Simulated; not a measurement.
# CsHgCl3: a short molecular-dynamics run

What does CsHgCl3 do over 40 steps of 3 fs at constant energy, with velocities drawn for 2000 K? The cell is a database structure of 5 atoms, taken as it stands, without a relaxation.

Method: DFT PBEsol, plane waves, PAW, scalar-relativistic, no spin polarisation.

**1. The structure to begin with**

The cell holds 5 atoms (Cl3CsHg): a = 5.442 Å, b = 5.442 Å, c = 5.442 Å, α = 90.00°, β = 90.00°, γ = 90.00°.

Coordinates:

```xyz
5
Lattice="5.4417 0.0000 0.0000 0.0000 5.4417 0.0000 0.0000 0.0000 5.4417" Properties=species:S:1:pos:R:3 pbc="T T T"
Cs    0.0000    0.0000    0.0000
Hg    2.7209    2.7209    2.7209
Cl    0.0000    2.7209    2.7209
Cl    2.7209    0.0000    2.7209
Cl    2.7209    2.7209    0.0000
```

**2. Dynamics**

Input file input.yaml:

```yaml
crystal:
  lattice:
    - [5.441713, 0.0, 0.0]
    - [0.0, 5.441713, 0.0]
    - [0.0, 0.0, 5.441713]
  atoms:
    - { symbol: Cs, position: [0.0, 0.0, 0.0] }
    - { symbol: Hg, position: [0.5, 0.5, 0.5] }
    - { symbol: Cl, position: [0.0, 0.5, 0.5] }
    - { symbol: Cl, position: [0.5, 0.0, 0.5] }
    - { symbol: Cl, position: [0.5, 0.5, 0.0] }
kpoints:
  mp_grid: { grid: [3, 3, 3] }
magnetization:
  spin_polarized: false
scf:
  occupations: { method: fermi_dirac, width: 0.001 }
  initial_density: { chi_scale: 0.1 }
hamiltonian:
  pseudopotentials: { kind: paw }
  xc: pbesol
basis:
  ecutwfc: 420
md:
  timestep: 3.0
  n_steps: 40
  ensemble: nve
  temperature: 2000.0
  initial_velocities: maxwell_boltzmann
  seed: 238070
```

On the command line:

```console
$ dft run input.yaml --threads 2 --pin off --max-ram 2560MiB --backend cpu --events-out ev --progress --plain --runs-dir out
```

Output:

```text
Warning: md: disabling space-group detection — thermal motion breaks the input geometry's symmetry, so no spatial operation reduces the k-mesh or symmetrises the density; time reversal is kept, so that k and −k are solved as one point where they differ and the mesh holds both, and exact exchange and, on two spinor components, a DFT+U term hold to it where the run has them: on two components no moment then forms, and a state that bears one, which a typed moment (crystal.atoms[].spin; refused beside efield: under a hybrid functional) reaches, can lie lower, under hf by electronvolts; crystal.symmetry.detect: false (a key that needs symmetry detection or time reversal refuses this as the deck is read) with time_reversal: false beside it drops time reversal too
Warning: RAYON_NUM_THREADS=2 ignored (pool sized by the plan → 2); use --threads N
Engine: dft, aarch64-unknown-linux-gnu
Pseudopotentials: kind: paw
Pseudopotential: Cs, paw, valence charge 9, recommended cutoff 420 eV (normal), Cs.paw
Pseudopotential: Hg, paw, valence charge 20, recommended cutoff 420 eV (normal), Hg.paw
Pseudopotential: Cl, paw, valence charge 7, recommended cutoff 420 eV (normal), Cl.paw
Functional definition: PBEsol
  exchange = pbesol_x
  correlation = pbesol_c
Crystal: 5 atoms, lattice volume = 161.141 Å³
Basis set: ecut = 420 eV, 3119 PW (Γ), exchange–correlation on 80×80×80 points (8 copies of the dense FFT grid, shifted against one another)
Bands: 30, of which v1, the nominal top of the filled ones, is band 25 counted from 1 (24 counted from 0)
Symmetry: 1 space group operations
k-points: 14 of 27 (time reversal used)
Non-local potential: Cs, projectors of the file, l = 0: 3, l = 1: 2, l = 2: 2, l = 3: 2
Non-local potential: Hg, projectors of the file, l = 0: 3, l = 1: 2, l = 2: 2, l = 3: 1
Non-local potential: Cl, projectors of the file, l = 0: 2, l = 1: 2, l = 2: 2
PAW form: soft (Blöchl's): semilocal exchange-correlation on the pseudo side does not see the compensation charge
PAW frozen core: Cs, regenerated for the run's functional, and the local potential with it (the file was generated under x = pbe(κ = 0.804, μ = 0.2195149727645171), c = pbe(β = 0.06672455060314922))
PAW frozen core: Hg, regenerated for the run's functional, and the local potential with it (the file was generated under x = pbe(κ = 0.804, μ = 0.2195149727645171), c = pbe(β = 0.06672455060314922))
PAW frozen core: Cl, regenerated for the run's functional, and the local potential with it (the file was generated under x = pbe(κ = 0.804, μ = 0.2195149727645171), c = pbe(β = 0.06672455060314922))
PAW one-centre angular grid: Cs, 194 points (default); XC on 64 Gauss nodes
PAW one-centre angular grid: Hg, 590 points (default); XC on 64 Gauss nodes
PAW one-centre angular grid: Cl, 110 points (default); XC on 64 Gauss nodes
Initial density: superposition of atomic densities (chi_scale 0.1, normalization cell, long waves kept (reshape's long-wave potential 0.00 eV rms))
Initial wavefunctions: pseudopotential atomic-orbital guess
Functional: x = pbesol(κ = 0.804, μ = 0.12345679012345678), c = pbesol(β = 0.046)
SCF iter   1: F=—  HF=-22443.770345 eV  |F-HF|=—  |Δ(HF+E_count)|=         —  Δρ=3.92e-2  dr2=3.94e0  ethr=3.10e-3  ⟨swp⟩=7.2  Hψ=1896  notcnv=0
preconditioner: auto → LDOS  [insulator: Δε(μ)=1.963 eV  Ē_g=10.425 eV  σ=0.001 eV  W_gap=0.92  n_scr=26 (ndim 8)  ℏωp=18.5 eV  f_vac=0.028  D(μ)=67.90/eV (n_scr^D=1838)  ε∞_Penn≈4.1  β→1.0]
SCF iter   2: F=—  HF=-22442.340511 eV  |F-HF|=—  |Δ(HF+E_count)|=    1.43e0  Δρ=1.99e-2  dr2=8.34e-1  ethr=3.10e-3  ⟨swp⟩=3.1  Hψ=927  notcnv=0  defer=13
SCF iter   3: F=—  HF=-22442.225173 eV  |F-HF|=—  |Δ(HF+E_count)|=   1.15e-1  Δρ=1.55e-2  dr2=5.48e-1  ethr=1.67e-3  ⟨swp⟩=3.9  Hψ=827  notcnv=0  defer=13
SCF iter   4: F=—  HF=-22442.180557 eV  |F-HF|=—  |Δ(HF+E_count)|=   4.46e-2  Δρ=1.15e-2  dr2=3.71e-1  ethr=1.10e-3  ⟨swp⟩=2.7  Hψ=599  notcnv=0  defer=13
SCF iter   5: F=—  HF=-22442.168617 eV  |F-HF|=—  |Δ(HF+E_count)|=   1.19e-2  Δρ=1.10e-2  dr2=3.07e-1  ethr=7.43e-4  ⟨swp⟩=1.7  Hψ=432  notcnv=0  defer=13
SCF iter   6: F=—  HF=-22442.124123 eV  |F-HF|=—  |Δ(HF+E_count)|=   4.45e-2  Δρ=8.56e-3  dr2=1.68e-1  ethr=6.14e-4  ⟨swp⟩=2.3  Hψ=523  notcnv=0  defer=13
SCF iter   7: F=—  HF=-22442.077517 eV  |F-HF|=—  |Δ(HF+E_count)|=   4.66e-2  Δρ=4.09e-3  dr2=3.92e-2  ethr=3.35e-4  ⟨swp⟩=2.9  Hψ=815  notcnv=0  defer=13
SCF iter   8: F=—  HF=-22442.067111 eV  |F-HF|=—  |Δ(HF+E_count)|=   1.04e-2  Δρ=2.01e-3  dr2=4.58e-3  ethr=7.84e-5  ⟨swp⟩=3.6  Hψ=828  notcnv=0  defer=13
SCF iter   9: F=—  HF=-22442.065904 eV  |F-HF|=—  |Δ(HF+E_count)|=   1.21e-3  Δρ=7.95e-4  dr2=1.48e-3  ethr=9.15e-6  ⟨swp⟩=2.3  Hψ=880  notcnv=0  defer=13
SCF iter  10: F=—  HF=-22442.065961 eV  |F-HF|=—  |Δ(HF+E_count)|=   5.71e-5  Δρ=6.75e-4  dr2=8.58e-4  ethr=2.96e-6  ⟨swp⟩=2.0  Hψ=463  notcnv=0  defer=13
SCF iter  11: F=—  HF=-22442.065918 eV  |F-HF|=—  |Δ(HF+E_count)|=   4.34e-5  Δρ=4.99e-4  dr2=7.42e-4  ethr=1.72e-6  ⟨swp⟩=1.7  Hψ=423  notcnv=0  defer=13
SCF iter  12: F=—  HF=-22442.065905 eV  |F-HF|=—  |Δ(HF+E_count)|=   1.26e-5  Δρ=3.52e-4  dr2=4.42e-4  ethr=1.48e-6  ⟨swp⟩=1.0  Hψ=407  notcnv=0  defer=13
SCF iter  13: F=—  HF=-22442.065880 eV  |F-HF|=—  |Δ(HF+E_count)|=   2.54e-5  Δρ=2.88e-4  dr2=2.77e-4  ethr=8.84e-7  ⟨swp⟩=2.5  Hψ=495  notcnv=0  defer=13
SCF iter  14: F=—  HF=-22442.065868 eV  |F-HF|=—  |Δ(HF+E_count)|=   1.12e-5  Δρ=1.98e-4  dr2=1.26e-4  ethr=5.53e-7  ⟨swp⟩=1.1  Hψ=408  notcnv=0  defer=13
SCF iter  15: F=—  HF=-22442.065870 eV  |F-HF|=—  |Δ(HF+E_count)|=   1.84e-6  Δρ=2.15e-4  dr2=1.34e-4  ethr=2.51e-7  ⟨swp⟩=2.0  Hψ=492  notcnv=0  defer=13
SCF iter  16: F=—  HF=-22442.065887 eV  |F-HF|=—  |Δ(HF+E_count)|=   1.68e-5  Δρ=1.14e-4  dr2=4.88e-5  ethr=2.51e-7  ⟨swp⟩=1.0  Hψ=407  notcnv=0  defer=13
SCF iter  17: F=—  HF=-22442.065889 eV  |F-HF|=—  |Δ(HF+E_count)|=   1.78e-6  Δρ=2.67e-4  dr2=1.59e-4  ethr=9.76e-8  ⟨swp⟩=1.9  Hψ=626  notcnv=0  defer=13
SCF iter  18: F=—  HF=-22442.065885 eV  |F-HF|=—  |Δ(HF+E_count)|=   3.52e-6  Δρ=1.03e-4  dr2=3.99e-5  ethr=9.76e-8  ⟨swp⟩=1.0  Hψ=407  notcnv=0  defer=13
SCF iter  19: F=—  HF=-22442.065882 eV  |F-HF|=—  |Δ(HF+E_count)|=   2.94e-6  Δρ=8.95e-5  dr2=2.65e-5  ethr=7.97e-8  ⟨swp⟩=1.1  Hψ=408  notcnv=0  defer=13
SCF iter  20: F=—  HF=-22442.065887 eV  |F-HF|=—  |Δ(HF+E_count)|=   4.65e-6  Δρ=7.67e-5  dr2=1.61e-5  ethr=5.31e-8  ⟨swp⟩=1.0  Hψ=407  notcnv=0  defer=13
SCF iter  21: F=—  HF=-22442.065890 eV  |F-HF|=—  |Δ(HF+E_count)|=   3.34e-6  Δρ=5.84e-5  dr2=1.08e-5  ethr=3.21e-8  ⟨swp⟩=1.1  Hψ=408  notcnv=0  defer=13
SCF iter  22: F=—  HF=-22442.065887 eV  |F-HF|=—  |Δ(HF+E_count)|=   3.21e-6  Δρ=3.76e-5  dr2=3.87e-6  ethr=2.15e-8  ⟨swp⟩=1.1  Hψ=408  notcnv=0  defer=13
SCF iter  23: F=—  HF=-22442.065874 eV  |F-HF|=—  |Δ(HF+E_count)|=   1.26e-5  Δρ=2.56e-5  dr2=1.91e-6  ethr=7.75e-9  ⟨swp⟩=2.1  Hψ=581  notcnv=0  defer=13
SCF iter  24: F=—  HF=-22442.065874 eV  |F-HF|=—  |Δ(HF+E_count)|=   1.78e-8  Δρ=2.28e-5  dr2=1.05e-6  ethr=3.81e-9  ⟨swp⟩=1.1  Hψ=408  notcnv=0  defer=13
SCF iter  25: F=—  HF=-22442.065874 eV  |F-HF|=—  |Δ(HF+E_count)|=   7.87e-8  Δρ=1.15e-5  dr2=3.91e-7  ethr=2.10e-9  ⟨swp⟩=1.1  Hψ=408  notcnv=0  defer=13
SCF iter  26: F=—  HF=-22442.065874 eV  |F-HF|=—  |Δ(HF+E_count)|=   3.00e-9  Δρ=4.23e-6  dr2=5.15e-8  ethr=7.81e-10  ⟨swp⟩=1.1  Hψ=408  notcnv=0  defer=13
SCF iter  27: F=—  HF=-22442.065874 eV  |F-HF|=—  |Δ(HF+E_count)|=   1.47e-9  Δρ=1.54e-6  dr2=7.80e-9  ethr=1.03e-10  ⟨swp⟩=2.1  Hψ=614  notcnv=0  defer=13
SCF iter  28: F=-22442.065874 eV  HF=-22442.065874 eV  |F-HF|=6.00e-10  |Δ(HF+E_count)|=  1.67e-10  Δρ=6.98e-7  dr2=1.49e-9  ethr=1.00e-11  ⟨swp⟩=3.7  Hψ=1242  notcnv=0
SCF 1 converged in 28 iterations: F = -22442.065874 eV  dr2 = 1.49e-9
md step     0: t =     0.00 fs  T =  2000.0 K  F+E_penalty+E_count = -22442.06587440 eV  E_kin = 1.034080 eV  conserved = -22441.03179441 eV  (28 SCF iters)
Initial density: handed on by an earlier stage of this run
Initial wavefunctions: those handed on with the density
iter 1 solved again at ethr=7.42e-6 eV; its pass at ethr=3.10e-3 eV (dr2=3.71e-3 eV) is discarded
SCF iter   1: F=—  HF=-22442.066031 eV  |F-HF|=—  |Δ(HF+E_count)|=         —  Δρ=1.66e-3  dr2=3.39e-3  ethr=7.42e-6  ⟨swp⟩=3.1  Hψ=2687  notcnv=0
preconditioner: auto → LDOS  [insulator: Δε(μ)=2.090 eV  Ē_g=11.674 eV  σ=0.001 eV  W_gap=0.86  n_scr=26 (ndim 8)  ℏωp=19.0 eV  f_vac=0.060  D(μ)=66.87/eV (n_scr^D=1790)  ε∞_Penn≈3.6  β→1.0]
SCF iter   2: F=—  HF=-22442.065704 eV  |F-HF|=—  |Δ(HF+E_count)|=   3.27e-4  Δρ=1.01e-3  dr2=2.00e-3  ethr=6.77e-6  ⟨swp⟩=3.0  Hψ=833  notcnv=0
SCF iter   3: F=—  HF=-22442.065011 eV  |F-HF|=—  |Δ(HF+E_count)|=   6.92e-4  Δρ=1.58e-4  dr2=4.79e-5  ethr=3.99e-6  ⟨swp⟩=2.4  Hψ=729  notcnv=0
SCF iter   4: F=—  HF=-22442.065026 eV  |F-HF|=—  |Δ(HF+E_count)|=   1.44e-5  Δρ=1.29e-4  dr2=2.37e-5  ethr=9.59e-8  ⟨swp⟩=2.3  Hψ=773  notcnv=0  defer=1
SCF iter   5: F=—  HF=-22442.064998 eV  |F-HF|=—  |Δ(HF+E_count)|=   2.75e-5  Δρ=7.71e-5  dr2=1.72e-5  ethr=4.73e-8  ⟨swp⟩=1.1  Hψ=421  notcnv=0
SCF iter   6: F=—  HF=-22442.064997 eV  |F-HF|=—  |Δ(HF+E_count)|=   1.28e-6  Δρ=6.32e-5  dr2=1.36e-5  ethr=3.44e-8  ⟨swp⟩=1.0  Hψ=420  notcnv=0
SCF iter   7: F=—  HF=-22442.064998 eV  |F-HF|=—  |Δ(HF+E_count)|=   7.52e-7  Δρ=5.45e-5  dr2=1.07e-5  ethr=2.73e-8  ⟨swp⟩=1.0  Hψ=420  notcnv=0
SCF iter   8: F=—  HF=-22442.065001 eV  |F-HF|=—  |Δ(HF+E_count)|=   3.37e-6  Δρ=3.13e-5  dr2=3.13e-6  ethr=2.14e-8  ⟨swp⟩=1.0  Hψ=420  notcnv=0
SCF iter   9: F=—  HF=-22442.065005 eV  |F-HF|=—  |Δ(HF+E_count)|=   4.12e-6  Δρ=2.24e-5  dr2=1.53e-6  ethr=6.26e-9  ⟨swp⟩=1.0  Hψ=420  notcnv=0
SCF iter  10: F=—  HF=-22442.065005 eV  |F-HF|=—  |Δ(HF+E_count)|=   2.71e-8  Δρ=1.62e-5  dr2=7.05e-7  ethr=3.05e-9  ⟨swp⟩=1.0  Hψ=420  notcnv=0
SCF iter  11: F=—  HF=-22442.065005 eV  |F-HF|=—  |Δ(HF+E_count)|=   2.32e-8  Δρ=1.38e-5  dr2=5.68e-7  ethr=1.41e-9  ⟨swp⟩=1.0  Hψ=420  notcnv=0
SCF iter  12: F=—  HF=-22442.065005 eV  |F-HF|=—  |Δ(HF+E_count)|=   2.47e-8  Δρ=1.30e-5  dr2=4.98e-7  ethr=1.14e-9  ⟨swp⟩=1.0  Hψ=420  notcnv=0
SCF iter  13: F=—  HF=-22442.065005 eV  |F-HF|=—  |Δ(HF+E_count)|=   2.32e-8  Δρ=1.32e-5  dr2=4.95e-7  ethr=9.95e-10  ⟨swp⟩=1.0  Hψ=420  notcnv=0
SCF iter  14: F=—  HF=-22442.065005 eV  |F-HF|=—  |Δ(HF+E_count)|=   1.52e-8  Δρ=1.23e-5  dr2=4.26e-7  ethr=9.90e-10  ⟨swp⟩=1.0  Hψ=420  notcnv=0
SCF iter  15: F=—  HF=-22442.065005 eV  |F-HF|=—  |Δ(HF+E_count)|=   3.56e-8  Δρ=1.17e-5  dr2=3.20e-7  ethr=8.51e-10  ⟨swp⟩=1.0  Hψ=420  notcnv=0
```

(Part 1 of 2 ends here.)

The run behind this (5 atoms in its input) took 2.3 min of wall time on 2 threads of Arm Neoverse V1, with a peak memory of 0.42 GiB. The host was shared, and the program was a development build.
